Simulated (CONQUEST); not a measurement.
HfB2:

```
Hf B
1.0
     3.14000    0.00000    0.00000
     0.00000    3.48000    0.00000
     0.00000    0.00000    5.43864
Hf B
2 4
Direct
  0.00000 0.00000 0.00000
  0.50000 0.00000 0.50000
  0.00000 0.50000 0.33333
  0.50000 0.50000 0.83333
  0.00000 0.50000 0.66667
  0.50000 0.50000 0.16667
```

```yaml
Program: CONQUEST 1.3
Task: single point
Functional: PBEsol
Potentials_or_basis: PseudoDojo NC PBEsol, DZP, grid cutoff 120 Ha
k_mesh: 9 × 8 × 5
Occupations: fermi-dirac, width 0.05 eV
Spin: no spin polarisation
```

On this cell: pressure -2.6 GPa; largest force under 0.003 eV/Å; band gap on the k mesh none (metal or under the smearing width).

The same run follows on a disturbed copy (atoms moved at random, drawn with an rms of 0.05 Å):

```xyz
6
Lattice="3.1400 0.0000 0.0000 0.0000 3.4800 0.0000 0.0000 0.0000 5.4386" Properties=species:S:1:pos:R:3 pbc="T T T"
Hf    1.5517    3.4697    2.7304
Hf    3.1217    3.4697    0.0111
B     0.0213    1.7097    1.8315
B     1.5913    1.7097    4.5508
B     0.0516    1.6862    3.5824
B     1.6216    1.6862    0.8631
```

Problem. What does the disturbed cell give?

Solution. The energy (extrapolated to zero smearing) moves by +22.8 meV/atom; pressure -1.8 GPa; largest force 1.370 eV/Å; band gap on the k mesh none (metal or under the smearing width).

Forces in eV/Å, atoms in the order of the input:
```
Hf   0.795 -0.481 -0.331
Hf   0.795 -0.481 -0.331
B   -0.039  0.114 -0.748
B   -0.039  0.114 -0.748
B   -0.756  0.374  1.079
B   -0.756  0.374  1.079
```

Stress tensor (GPa, compression positive):
```
-0.84 -0.43 -0.25
-0.43 -3.97  0.21
-0.25  0.21 -0.51
```

Caveats: the box holds several primitive cells, so bands are folded and the points are those of the box's own zone; the basis of atomic orbitals isn't converged, which shifts pressures, moduli and gaps.

Two timed runs behind this (PBEsol single point) needed 2.8 min of wall time each, on one thread of Intel Xeon 6975P-C (Granite Rapids). Launch command: `OMP_NUM_THREADS=1 Conquest`. The hosts were shared with other jobs, which can slow a run.
